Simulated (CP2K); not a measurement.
Runs of CP2K 2026.2 on W. The structure is cubic, space group Im-3m (No. 229). The conventional cell has a = 3.165 Å, b = 3.165 Å, c = 3.165 Å, α = 90.00°, β = 90.00°, γ = 90.00°. W (site symmetry m-3m) has 8 W at 2.74 Å as nearest neighbours. 

```csv
level,potentials or basis,smearing,EPS_DEFAULT,NGRIDS,basis sets,potentials,points a segment of the path (NPOINTS),gap on the mesh (eV),pressure (GPa)
r2SCAN,POTENTIAL_UZH W GTH-SCAN-q14; TZVP-MOLOPT-SCAN-GTH basis,fermi-dirac 0.1 eV,1.0E-9,5,W TZVP-MOLOPT-SCAN-GTH-q14,W GTH-SCAN-q14 of POTENTIAL_UZH,8,none,-4.1
TB-mBJ,POTENTIAL_UZH W GTH-PBE-q14; TZVP-MOLOPT-PBE-GTH basis,fermi-dirac 0.0259 eV,1.0E-10,4,W TZVP-MOLOPT-PBE-GTH-q14,W GTH-PBE-q14 of POTENTIAL_UZH,10,none,-
PBEsol,POTENTIAL_UZH W GTH-PBE-q14; TZVP-MOLOPT-PBE-GTH basis,fermi-dirac 0.0259 eV,1.0E-9,4,W TZVP-MOLOPT-PBE-GTH-q14,W GTH-PBE-q14 of POTENTIAL_UZH,6,none,-3.2
LDA,GTH_POTENTIALS W GTH-PADE-q14; TZVP-MOLOPT-PBE-GTH basis,fermi-dirac 0.0259 eV,1.0E-9,5,W TZVP-MOLOPT-PBE-GTH-q14,W GTH-PADE-q14 of GTH_POTENTIALS,6,none,-67.8
PBE,POTENTIAL_UZH W GTH-PBE-q14; TZVP-MOLOPT-PBE-GTH basis,fermi-dirac 0.01 eV,1.0E-9,5,W TZVP-MOLOPT-PBE-GTH-q14,W GTH-PBE-q14 of POTENTIAL_UZH,8,none,(a)
PBE,POTENTIAL_UZH W GTH-PBE-q14; TZVP-MOLOPT-PBE-GTH basis,fermi-dirac 0.05 eV,1.0E-9,4,W TZVP-MOLOPT-PBE-GTH-q14,W GTH-PBE-q14 of POTENTIAL_UZH,10,none,3.6
```

Alike in all rows: task band structure; no spin polarisation; cell as given; k mesh 12 × 12 × 12.

Question: Estimate the missing entries.

Answer: (a) 3.8.

Caveats: spin-orbit coupling is left out, which moves the levels of the heavy elements; the basis of atomic orbitals isn't converged, which shifts pressures, moduli and gaps; the potentials were made for another functional, which shifts forces and pressure (some runs); this is a model potential without an energy functional, so only levels have meaning (some runs); the pressure on the cell as given is tens of GPa (some runs); the run breaks the cell's symmetry a little (some runs).

A k mesh can miss the band edges, and the runs leave out spin-orbit coupling on W.

A gap of «none» marks a metal or a gap under the smearing width.

Wall times: PBEsol band structure, 75 s; PBE band structure (2 runs), 76 to 80 s each; LDA band structure, 78 s; r2SCAN band structure, 2 min; TB-mBJ band structure, 2.3 min. They ran on 2 threads of Arm Neoverse V2. Launch command: `OMP_NUM_THREADS=2 cp2k.psmp -i w_bands.inp -o w_bands.out`. Each time covers all that its run computed. The hosts were shared with other jobs.
